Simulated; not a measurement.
## Calculated ¹⁷O NMR of the central transition for BPPbO₅

Cell: a computed structure from the Materials Project (it need not be an observed phase).

```cif
data_BPPbO5
_symmetry_space_group_name_H-M 'P3_121'
_symmetry_Int_Tables_number 152
_cell_length_a 7.0142
_cell_length_b 7.0142
_cell_length_c 6.9386
_cell_angle_alpha 90.000
_cell_angle_beta 90.000
_cell_angle_gamma 120.000
loop_
_atom_site_label
_atom_site_type_symbol
_atom_site_symmetry_multiplicity
_atom_site_Wyckoff_symbol
_atom_site_fract_x
_atom_site_fract_y
_atom_site_fract_z
B B 3 a 0.0981 0.0981 0.0000
P P 3 b 0.6000 0.6000 0.5000
Pb Pb 3 a 0.6105 0.6105 0.0000
O10 O 6 c 0.8610 0.4426 0.0245
O13 O 3 b 0.9574 0.0000 0.8333
O16 O 6 c 0.3315 0.1458 0.9620
```

One atom of each set is listed.

All values are calculated (DFT, PBE, plane waves and PAW, scalar-relativistic, 420 eV cutoff, Γ-centred 4×4×4 k-points, Fermi–Dirac smearing 0.02 eV), not measured.

¹⁷O has I = 5/2 and Q = -25.58 mb (Pyykkö 2018); at 35.2 T its Larmor frequency is ν₀ = 203.3 MHz. Only the quadrupole interaction is simulated: positions count from each site's isotropic chemical shift, and J coupling is left out, as are shift anisotropy and dipolar coupling, which fast spinning averages.

Problem. Give C_Q, η, the quadrupolar product P_Q = |C_Q|(1 + η²/3)^½, the second-order isotropic shift and the breadth of the pattern (fast magic-angle spinning) for each O site.

Solution. 

```csv
site,first shell,C_Q (MHz),η,P_Q (MHz),δ_QIS (ppm),breadth (kHz)
O10,1 P at 1.52 Å; also 2 Pb at 2.56–2.76 Å,-5.39,0.26,5.45,-4.32,2.00
O13,"2 B at 1.45 Å, angle 127°; also 2 Pb at 2.84 Å",-5.91,0.41,6.07,-5.36,2.52
O16,"1 B at 1.52 Å, 1 P at 1.60 Å, angle 126°; also 2 Pb at 2.85–2.87 Å",-6.60,0.60,6.99,-7.10,3.34
```

δ_QIS = −(ν_Q²/30ν₀²)[I(I+1) − 3/4](1 + η²/3) × 10⁶ ppm with ν_Q = 3|C_Q|/[2I(2I−1)]; it falls as 1/B₀² in ppm, and the breadth as 1/B₀ in kHz.

At O13 and O16 V_zz runs parallel to the line that joins its two neighbours (within 6°) in each case. At O10 V_zz points along its bond to P (within 4°).

Timing: the run behind this (24 atoms in its input) took 61 s of wall time on one thread of Intel Xeon Platinum 8488C (Sapphire Rapids). The command was `dft run input.yaml --threads 1 --pin off --max-ram 2560MiB --backend cpu --events-out ev --progress --plain --runs-dir out`. The host was shared, so the time is rough. The program was a development build.
